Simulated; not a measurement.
# InTe (Fm-3m): single point with PBE0

Aim: the single point of InTe with PBE0.

All numbers are computed with an electronic-structure code; they aren't measurements. Logs are shortened: lines on timing, memory, paths and dates and some standing lists are left out, and cuts for length are marked.

### 1 The crystal as given

Symmetry: Fm-3m, No. 225, cubic system. The conventional cell has a = 6.160 Å, b = 6.160 Å, c = 6.160 Å, α = 90.00°, β = 90.00°, γ = 90.00°. Around Te (site symmetry m-3m) lie 6 In at 3.08 Å. In (site symmetry m-3m) is surrounded by 6 Te at 3.08 Å.

### 2 Single point, PBE0

The input, input:

```
crystal:
  lattice:
    - [0.0, 3.08, 3.08]
    - [3.08, 0.0, 3.08]
    - [3.08, 3.08, 0.0]
  atoms:
    - { symbol: Te, position: [0.5, 0.5, 0.5] }
    - { symbol: In, position: [0.0, 0.0, 0.0] }
hamiltonian:
  xc: pbe0
  pseudopotentials: { kind: paw }
kpoints:
  mp_grid: { grid: [6, 6, 6] }
scf:
  occupations: { method: fermi_dirac, width: 0.05 }
output:
  forces: true
  stress: true
  eigenvalues: true
```

Potentials or basis: built-in PAW.

Output:

```text
Warning: output.stress: scf.convergence.dr2_threshold = 1e-7 eV (the SCF's general default) is looser than the 2e-10 eV advised for a printed stress (1e-10 eV for each atom of the cell: 2). What an SCF threshold leaves in a stress goes as its square root, and in the free energy as the threshold itself, and one threshold admits the most on a small cell: of the crystals measured, under no hybrid functional and no lock of the moments, on runs that ended without the residual-converged pass, on stresses that held no estimate of that error, the worst erred by over 100 MPa in a component at 1e-7 eV an atom and by under 5 at 1e-10. Set scf.convergence.dr2_threshold to 2e-10 eV or tighter. The threshold is an SCF's pass mark: one that does not reach it within its budget of iterations ends unconverged, or closes short of it on a stop that the run arms, and scf.convergence.dr2_threshold's page says what that costs each kind of run
Warning: output.stress: scf.exx.energy_threshold = 1e-6 eV is looser than the 2e-8 eV advised for a stress under a hybrid functional (1e-8 eV for each atom of the cell: 2). Every SCF of the exchange loop can meet its threshold on dr2 while the loop round them stops early: no threshold on dr2 bounds what that leaves in the stress. Set scf.exx.energy_threshold to 2e-8 eV or tighter. The threshold is the loop's pass mark: a loop that does not reach it within its budget of cycles ends unconverged, and scf.exx.energy_threshold's page has the law
GPUs: using 1 of 1 available (devices: 1).
Engine: dft, x86_64-unknown-linux-gnu
Pseudopotentials: kind: paw
Pseudopotential: Te, paw, valence charge 16, recommended cutoff 420 eV (normal), Te.paw
Pseudopotential: In, paw, valence charge 13, recommended cutoff 420 eV (normal), In.paw
Functional definition: PBE0
  parameter a = 0.25
  parameter kappa = 0.804
  parameter beta = 0.06672455060314922
  exchange = (1 - a)*pbe_x(kappa = kappa, mu = beta*pi^2/3) + a*exact_x
  correlation = pbe_c(beta = beta)
device memory: the entry about to start is reckoned to put 0.6 GiB on a device that reports 33.7 GiB free (of which the cap on the GPU budget leaves the run 18.0 GiB)
GPU FFT provider: cuFFT
GPU libraries: cuBLAS 13.8.2, cuFFT 12.4.0, cuSOLVER 12.3.4
Crystal: 2 atoms, lattice volume = 58.436 Å³
Basis set: ecut = 420 eV, 1139 PW (Γ), exchange–correlation on 60×60×60 points (8 copies of the dense FFT grid, shifted against one another)
Bands: 19, of which v1, the nominal top of the filled ones, is band 15 counted from 1 (14 counted from 0)
Symmetry: 48 space group operations
Space group: Fm-3m (ITA 225), of the structure as read, at distance tolerance 3.9e-5 Å
k-points: 16 of 216
Non-local potential: Te, projectors of the file, l = 0: 2, l = 1: 2, l = 2: 2, l = 3: 2
Non-local potential: In, projectors of the file, l = 0: 2, l = 1: 2, l = 2: 2, l = 3: 2
PAW form: soft (Blöchl's): semilocal exchange-correlation on the pseudo side does not see the compensation charge
PAW frozen core: Te, regenerated for the run's functional, and the local potential with it (the file was generated under x = pbe(κ = 0.804, μ = 0.2195149727645171), c = pbe(β = 0.06672455060314922))
PAW frozen core: In, regenerated for the run's functional, and the local potential with it (the file was generated under x = pbe(κ = 0.804, μ = 0.2195149727645171), c = pbe(β = 0.06672455060314922))
PAW one-centre angular grid: Te, 590 points (default); XC on 64 Gauss nodes
PAW one-centre angular grid: In, 590 points (default); XC on 64 Gauss nodes
Initial density: superposition of atomic densities (neutral atoms: chi_scale 0, normalization atom), corrected by the library's trained network
Initial wavefunctions: pseudopotential atomic-orbital guess
GPU buffer pool allocated for 27000 grid points (all kernels)
GPU transforms: local potential and band sums: pruned to the plane-wave sphere, on 30×30×30
Functional: x = pbe(κ = 0.804, μ = 0.2195149727645171), c = pbe(β = 0.06672455060314922), warm-up for x = 0.75 pbe(κ = 0.804, μ = 0.2195149727645171) + 0.25 exact, c = pbe(β = 0.06672455060314922)
SCF iter   1: F=—  HF=-12578.316703 eV  |F-HF|=—  |Δ(HF+E_count)|=         —  Δρ=1.43e-3  dr2=1.52e-3  ethr=1.77e-3  ⟨swp⟩=9.4  Hψ=1285  notcnv=0
preconditioner: auto → Kerker (q_TF=auto, 2.428 Å⁻¹)  [metal: Δε(μ)=0.166 eV  Ē_g=14.395 eV  σ=0.050 eV  W_gap=0.47  n_scr=14 (ndim 8)  ℏωp=21.2 eV  f_vac=0.009  D(μ)=2.57/eV (n_scr^D=14)]
SCF iter   2: F=—  HF=-12578.317317 eV  |F-HF|=—  |Δ(HF+E_count)|=   6.15e-4  Δρ=7.96e-4  dr2=5.44e-4  ethr=5.24e-6  ⟨swp⟩=4.9  Hψ=895  notcnv=0  defer=3
iter 3 solved again at ethr=7.60e-8 eV; its pass at ethr=1.87e-6 eV (dr2=2.21e-5 eV) is discarded
SCF iter   3: F=—  HF=-12578.317310 eV  |F-HF|=—  |Δ(HF+E_count)|=   7.26e-6  Δρ=1.40e-4  dr2=2.17e-5  ethr=7.60e-8  ⟨swp⟩=3.8  Hψ=1269  notcnv=0
SCF iter   4: F=—  HF=-12578.317318 eV  |F-HF|=—  |Δ(HF+E_count)|=   7.73e-6  Δρ=4.97e-5  dr2=1.95e-6  ethr=7.49e-8  ⟨swp⟩=3.1  Hψ=615  notcnv=0
SCF iter   5: F=—  HF=-12578.317320 eV  |F-HF|=—  |Δ(HF+E_count)|=   1.87e-6  Δρ=1.84e-5  dr2=2.52e-7  ethr=6.71e-9  ⟨swp⟩=3.1  Hψ=718  notcnv=0
[... 34 lines left out ...]
hybrid outer 2: dexx = +3.077e-3 eV, tail = 4.89e-3 eV, Δε = 1.47e-1 eV (about 1.27e-2 eV left of the loop's levels)
GPU FFT provider: cuFFT
GPU libraries: cuBLAS 13.8.2, cuFFT 12.4.0, cuSOLVER 12.3.4
GPU buffer pool allocated for 27000 grid points (all kernels)
GPU transforms: local potential and band sums: pruned to the plane-wave sphere, on 30×30×30
Exchange kernel: α = 0.2500, full range, Wigner–Seitz truncation, v(0) = 18793.2865 eV·Å³, q-mesh 6×6×6, nearest image of the exchange supercell L = 26.13 Å, pair-density grid 18×18×18, without the augmentation charges, whose exchange is taken in its separable form by FFT convolution over the k-point mesh (sized by the pseudopotential files, 24×24×24 at the most), smooth part of the exact exchange by density-matrix convolution in up to 4.67 GiB of GPU memory as planned if the GPU has room (build and FFT work areas not counted)
Frozen-core exchange: fock
SCF iter   1: F=—  HF=-12585.056724 eV  |F-HF|=—  |Δ(HF+E_count)|=         —  Δρ=2.12e-5  dr2=3.71e-6  ethr=1.02e-6  ⟨swp⟩=2.5  Hψ=617  notcnv=0
preconditioner: auto → none  [insulator: Δε(μ)=0.385 eV  Ē_g=17.005 eV  σ=0.050 eV  W_gap=0.91  n_scr=14 (ndim 8)  ℏωp=21.2 eV  f_vac=0.009  D(μ)=0.38/eV (n_scr^D=0)]
SCF iter   2: F=—  HF=-12585.056725 eV  |F-HF|=—  |Δ(HF+E_count)|=   2.25e-7  Δρ=1.13e-5  dr2=3.42e-6  ethr=1.13e-9  ⟨swp⟩=4.0  Hψ=782  notcnv=0
SCF iter   3: F=—  HF=-12585.056810 eV  |F-HF|=—  |Δ(HF+E_count)|=   8.49e-5  Δρ=1.58e-5  dr2=3.35e-7  ethr=2.67e-10  ⟨swp⟩=4.5  Hψ=956  notcnv=0
SCF iter   4: F=—  HF=-12585.056809 eV  |F-HF|=—  |Δ(HF+E_count)|=   1.18e-7  Δρ=7.46e-6  dr2=5.79e-8  ethr=2.67e-10  ⟨swp⟩=4.1  Hψ=827  notcnv=0
SCF iter   5: F=—  HF=-12585.056809 eV  |F-HF|=—  |Δ(HF+E_count)|=   1.93e-8  Δρ=2.82e-6  dr2=1.59e-8  ethr=1.61e-10  ⟨swp⟩=3.5  Hψ=659  notcnv=0
SCF iter   6: F=—  HF=-12585.056809 eV  |F-HF|=—  |Δ(HF+E_count)|=  6.00e-11  Δρ=5.91e-7  dr2=1.33e-8  ethr=9.83e-12  ⟨swp⟩=3.5  Hψ=679  notcnv=0
SCF iter   7: F=-12585.056810 eV  HF=-12585.056810 eV  |F-HF|=3.09e-9  |Δ(HF+E_count)|=   1.09e-7  Δρ=1.91e-6  dr2=4.19e-9  ethr=1.00e-12  ⟨swp⟩=4.8  Hψ=956  notcnv=0
SCF 4 converged in 7 iterations: F = -12585.056810 eV  dr2 = 4.19e-9
  Residual-converged pass: ⟨swp⟩=1.9  Hψ=364  notcnv=0  max |occ|·‖R‖ = 2.4e-6 eV (tolerance 2.4e-6 eV)  dr2=4.19e-9  dr2_onsite=7.47e-11  max |Δocc| = 5.7e-15
hybrid outer 3: dexx = +1.287e-6 eV, tail = 1.15e-5 eV, Δε = 1.54e-2 eV (about 4.17e-4 eV left of the loop's levels)
GPU FFT provider: cuFFT
GPU libraries: cuBLAS 13.8.2, cuFFT 12.4.0, cuSOLVER 12.3.4
GPU buffer pool allocated for 27000 grid points (all kernels)
GPU transforms: local potential and band sums: pruned to the plane-wave sphere, on 30×30×30
Exchange kernel: α = 0.2500, full range, Wigner–Seitz truncation, v(0) = 18793.2865 eV·Å³, q-mesh 6×6×6, nearest image of the exchange supercell L = 26.13 Å, pair-density grid 18×18×18, without the augmentation charges, whose exchange is taken in its separable form by FFT convolution over the k-point mesh (sized by the pseudopotential files, 24×24×24 at the most), smooth part of the exact exchange by density-matrix convolution in up to 4.67 GiB of GPU memory as planned if the GPU has room (build and FFT work areas not counted)
Frozen-core exchange: fock
SCF iter   1: F=—  HF=-12585.056810 eV  |F-HF|=—  |Δ(HF+E_count)|=         —  Δρ=2.25e-6  dr2=5.63e-9  ethr=4.60e-10  ⟨swp⟩=4.6  Hψ=674  notcnv=0
preconditioner: auto → none  [insulator: Δε(μ)=0.388 eV  Ē_g=17.005 eV  σ=0.050 eV  W_gap=0.91  n_scr=14 (ndim 8)  ℏωp=21.2 eV  f_vac=0.009  D(μ)=0.38/eV (n_scr^D=0)]
SCF iter   2: F=-12585.056810 eV  HF=-12585.056810 eV  |F-HF|=3.64e-12  |Δ(HF+E_count)|=   2.40e-9  Δρ=1.38e-7  dr2=2.72e-11  ethr=1.94e-11  ⟨swp⟩=3.1  Hψ=592  notcnv=0
SCF 5 converged in 2 iterations: F = -12585.056810 eV  dr2 = 2.72e-11
  Residual-converged pass: ⟨swp⟩=2.9  Hψ=586  notcnv=0  max |occ|·‖R‖ = 2.3e-6 eV (tolerance 2.4e-6 eV)  dr2=2.59e-11  dr2_onsite=1.13e-11  max |Δocc| = 5.7e-14
hybrid outer 4: dexx = +8.879e-11 eV, tail = 8.16e-11 eV, Δε = 8.80e-5 eV (about 2.34e-5 eV left of the loop's levels), ΔF = 7.10e-29 eV/Å (tail inf)
hybrid SCF converged: 4 outer / 17 inner (+7 warm-up), last move |dexx| = 8.88e-11 eV, tail = 8.16e-11 eV
Stability not checked: this state was not tested for a lower state beside it, because the functional holds exact exchange (a hybrid, or Hartree-Fock), whose exchange loop this test does not read (fock_operator; see scf.lower_state_search)
Free energy (F): -12585.056810 eV
Frozen-core exchange: fock
Harris-Foulkes:  -12585.056810 eV  (|F-HF|=3.64e-12)
Internal energy: -12585.053154 eV  (E = F + TS)
E sigma→0 (E₀):  -12585.054982 eV
Entropy (-TS):   -0.003656 eV (-1.828 meV/atom)
Fermi energy:    9.791052 eV
--- Per-component energies (eV) ---
  E_band       = -345.158561
  E_kinetic    = 422.529905
  E_local      = -2316.941324  (includes V_loc(G=0)·N_el)
  E_nonlocal   = 55.576800
  E_hartree    = 1224.742020
  E_xc         = -261.590795
  E_vxc        = -157.638150  (∫ρ·V_xc dr)
  E_exx        = -89.236932  (= α·E_x^exact, valence–valence)
  E_paw        = -8813.146805  (= ΣΔE_a)
  E_vpaw       = -619.695788  (= ΣTr[D̂ρ^β])
  E_aug_tail   = -0.000142  (compensation charges beyond the density's cutoff)
  E_ewald      = -2807.340929
  E_core_change = 0.355046  (= ΣΔE_core)
  E_smearing   = -0.003656  (= −TS)
  E_closure    = 0.000000  (closes the sum)
  Σ components = -12585.056810   (vs F -12585.056810, Δ=0.00e0)
--- Forces (eV/Å), atoms counted from 1 ---
  atom   1  Te    -0.00000000     0.00000000    -0.00000000
  atom   2  In     0.00000000    -0.00000000     0.00000000
  max |Σ_I F_I| component: 3.94e-30 eV/Å
--- Stress (GPa, compression-positive) ---
        1.206005      -0.000000      -0.000000
        0.000000       1.206005      -0.000000
       -0.000000       0.000000       1.206005
  P = ⅓ Tr σ = 1.2060 GPa (12.060 kbar)
--- Band table (eV; the first three rows and the last of 16) ---
  k-point 0: bands = ["-30.3369", "-30.3369", "-30.3284", "-30.3284", "-30.3284", "-7.4257", "-7.4257", "-7.3903", "-7.3903", "-7.3903", "-4.7128", "7.4854", "7.4854", "7.4854", "7.5689", "16.1765", "16.1765", "16.1765", "16.1812"]
  k-point 1: bands = ["-30.3367", "-30.3367", "-30.3282", "-30.3282", "-30.3282", "-7.4336", "-7.4336", "-7.3906", "-7.3847", "-7.3847", "-4.4564", "4.7778", "7.5197", "7.5197", "10.1987", "14.5481", "14.6205", "14.6205", "16.3832"]
  k-point 2: bands = ["-30.3365", "-30.3365", "-30.3279", "-30.3278", "-30.3278", "-7.4512", "-7.4512", "-7.3918", "-7.3716", "-7.3716", "-3.8105", "2.4968", "7.6464", "7.6464", "11.3164", "12.9930", "12.9930", "13.2231", "17.5546"]
  k-point 15: bands = ["-30.3368", "-30.3361", "-30.3282", "-30.3274", "-30.3269", "-7.5719", "-7.4281", "-7.3950", "-7.3660", "-7.3500", "-2.7061", "3.4666", "3.7999", "4.8710", "8.7531", "14.5035", "14.5780", "17.4549", "18.4932"]
```

Wall time 23 s (1 × NVIDIA H100 80GB HBM3 with 2 threads of AMD EPYC 7R13 (Zen 3), shared host); peak memory 2.9 GiB.

Results:

* Free energy: -12585.0568 eV
* Pressure: 1.2 GPa
* Band gap on the k mesh: none (metal or under the smearing width)

Levels at points of the mesh, in eV from the Fermi level:
| k point | band 10 | band 11 | band 12 | band 13 | band 14 | band 15 | band 16 | band 17 | band 18 | band 19 |
| --- | --- | --- | --- | --- | --- | --- | --- | --- | --- | --- |
| (0.00, 0.00, 0.00) | -17.18 | -14.50 | -2.31 | -2.31 | -2.31 | -2.22 | 6.39 | 6.39 | 6.39 | 6.39 |
| (0.00, 0.00, -0.50) | -17.16 | -13.16 | -8.31 | -2.04 | -2.04 | 1.77 | 2.58 | 2.58 | 2.94 | 9.74 |
| (0.00, -0.50, -0.50) | -17.14 | -12.49 | -6.43 | -4.71 | -4.20 | -4.20 | 3.38 | 8.12 | 8.12 | 9.33 |

Caveat: the PAW data sets come from PBE, with cores solved anew for the run's functional, which leaves a small shift of forces and pressure; the thresholds are loose for stress.
